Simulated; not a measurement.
TiPt3: the effect of functional

TiPt3:

```
CELL_PARAMETERS angstrom
3.89700 0.00000 0.00000
0.00000 3.89700 0.00000
0.00000 0.00000 3.89700
ATOMIC_POSITIONS crystal
Pt 0.50000 0.50000 0.00000
Pt 0.50000 0.00000 0.50000
Pt 0.00000 0.50000 0.50000
Ti 0.00000 0.00000 0.00000
```

Alike in all runs:

```yaml
Program: an electronic-structure code
Task: band structure
Potentials_or_basis: all-electron LAPW, scalar-relativistic
Basis_error_allowed: 0.002 eV/atom
k_mesh: 7 × 7 × 7
Occupations: fermi-dirac, width 0.05 eV
Spin: no spin polarisation
```

```csv
functional,cutoff,pressure (GPa)
PBEsol,254 eV (chosen from the basis error),0.5
LDA,254 eV (chosen from the basis error),-5.0
r2SCAN,255 eV (chosen from the basis error),?
```

Task: What does the run with functional r2SCAN give?

Result: Pressure 5.0 GPa.

Runs at the PBE level aren't shown here.

Time and hardware: 3 timed runs behind this (inputs of 4 atoms) needed 37 to 39 s of wall time each, on 2 threads of Arm Neoverse V2. The hosts were shared, so the times are rough. The program was a development build.
